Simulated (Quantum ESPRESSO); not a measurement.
Runs of Quantum ESPRESSO 7.5 on HfS2. Symmetry: P-3m1, No. 164, trigonal system. The conventional cell has a = 3.640 Å, b = 3.640 Å, c = 6.056 Å, α = 90.00°, β = 90.00°, γ = 120.00°. Around Hf (site symmetry -3m) lie 6 S at 2.54 Å. Around S (site symmetry 3m) lie 3 Hf at 2.54 Å. The cell is a database's computed one.

```csv
cell,k mesh,k mesh of the self-consistent run,mesh quality,gap on the mesh (eV)
volume scaled by 0.88,3 × 3 × 4,12 × 12 × 6,coarse,(b)
volume scaled by 0.96,3 × 3 × 4,12 × 12 × 6,coarse,1.29
as given,3 × 3 × 4,12 × 12 × 6,coarse,1.35
volume scaled by 1.04,3 × 3 × 4,12 × 12 × 6,coarse,1.39
as given,15 × 15 × 8,15 × 15 × 8,not flagged,(a)
volume scaled by 1.08,3 × 3 × 4,12 × 12 × 6,coarse,1.41
volume scaled by 0.92,3 × 3 × 4,12 × 12 × 6,coarse,1.22
```

Alike in all rows: task single point; level PBEsol; potentials or basis PseudoDojo 0.4.1 SR PBEsol standard; no spin polarisation; cutoff (eV) 789; smearing fixed.

**Question.** Estimate the missing entries.

**Answer.** (a) 1.13; (b) 1.14.

Caveats: some runs use coarse meshes; spin-orbit coupling is left out, which moves the levels of the heavy elements; an odd mesh through Γ misses points on the zone boundary, where band edges often lie.

A k mesh can miss the band edges, and the runs leave out spin-orbit coupling on Hf.

Cost: 7 timed runs behind this (PBEsol single point; inputs of 3 atoms) needed 70 s to 3.5 min of wall time each (median 1.9 min), on one thread of Arm Neoverse V2 or Intel Xeon 6975P-C (Granite Rapids). The hosts were shared with other jobs.
